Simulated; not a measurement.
A relaxation computed with an electronic-structure code, from input to last step.

```yaml
crystal:
  lattice:
    - [3.5746676813, -2.0650317442, 0.0016309417]
    - [3.5746676813, 2.0650317442, 0.0016309417]
    - [-0.0012204979, 0.0, 5.0512373222]
  atoms:
    - { symbol: Te, position: [0.6663189156, 0.6663189156, 0.71090539] }
    - { symbol: Te, position: [0.3336810844, 0.3336810844, 0.28909461] }
    - { symbol: Au, position: [0.0, 0.0, 0.0] }
basis:
  ecutwfc: 420
kpoints:
  mp_grid: { grid: [12, 12, 8] }
hamiltonian:
  xc: pbesol
scf:
  occupations: { method: gaussian, width: 0.1 }
output:
  forces: true
  stress: true
  eigenvalues: true
  write_density: true
  write_potential: true
  elf: true
  volumetric_format: npy
relax:
  adjacent_minimum: "off"
  f_tol: 0.008
  max_steps: 50
  cell: { stress_tol: 0.08, p_target: 2.0 }
```

```bash
dft run input.yaml --threads 1 --pin off --max-ram 2560MiB --backend cpu --events-out ev --progress --plain --runs-dir out
```

Level of theory: DFT PBEsol, scalar-relativistic, plane waves, PAW.

Of 4 frames 3 are shown, positions in Å and forces in eV/Å; the SCF threshold varies from step to step. Steps run on the plane waves of an earlier cell, with a Pulay correction in the pressure. The basis is chosen afresh for the last frame, the zero of the energies, and at times for earlier ones too; energy and pressure step there, also at an unchanged geometry. The relaxation lowers the enthalpy F + PV at the target pressure, so the free energy itself can rise. The mark taken_back stands on steps that the optimiser undid.

```xyz
3
Lattice="3.5747 -2.0650 0.0016 3.5747 2.0650 0.0016 -0.0012 0.0000 5.0512" Properties=species:S:1:pos:R:3:forces:R:3 pbc="T T T" step=1 free_energy_over_end_meV_per_atom=-1.00 pressure_GPa=1.74
Te    4.7629    0.0000    3.5931    0.0021    0.0000   -0.0722
Te    2.3852    0.0000    1.4614   -0.0021    0.0000    0.0722
Au    0.0000    0.0000    0.0000    0.0000    0.0000    0.0000
3
Lattice="3.5647 -2.0578 0.0014 3.5647 2.0578 0.0014 -0.0016 0.0000 5.0178" Properties=species:S:1:pos:R:3:forces:R:3 pbc="T T T" step=2 free_energy_over_end_meV_per_atom=4.14 pressure_GPa=2.57 taken_back
Te    4.7503    0.0000    3.5422    0.0015    0.0000    0.1875
Te    2.3776    0.0000    1.4783   -0.0015    0.0000   -0.1875
Au    0.0000    0.0000    0.0000    0.0000    0.0000    0.0000
3
Lattice="3.5740 -2.0636 0.0011 3.5740 2.0636 0.0011 -0.0019 0.0000 5.0345" Properties=species:S:1:pos:R:3:forces:R:3 pbc="T T T" step=4 free_energy_over_end_meV_per_atom=0.00 pressure_GPa=2.01
Te    4.7620    0.0000    3.5733    0.0018    0.0000   -0.0050
Te    2.3840    0.0000    1.4636   -0.0018    0.0000    0.0050
Au    0.0000    0.0000    0.0000    0.0000    0.0000    0.0000
```

Time: 2.3 min on 1 thread of Arm Neoverse V2 (shared host), peak memory 0.77 GiB.

Spin–orbit coupling is left out, which can shift energies with elements as heavy as these.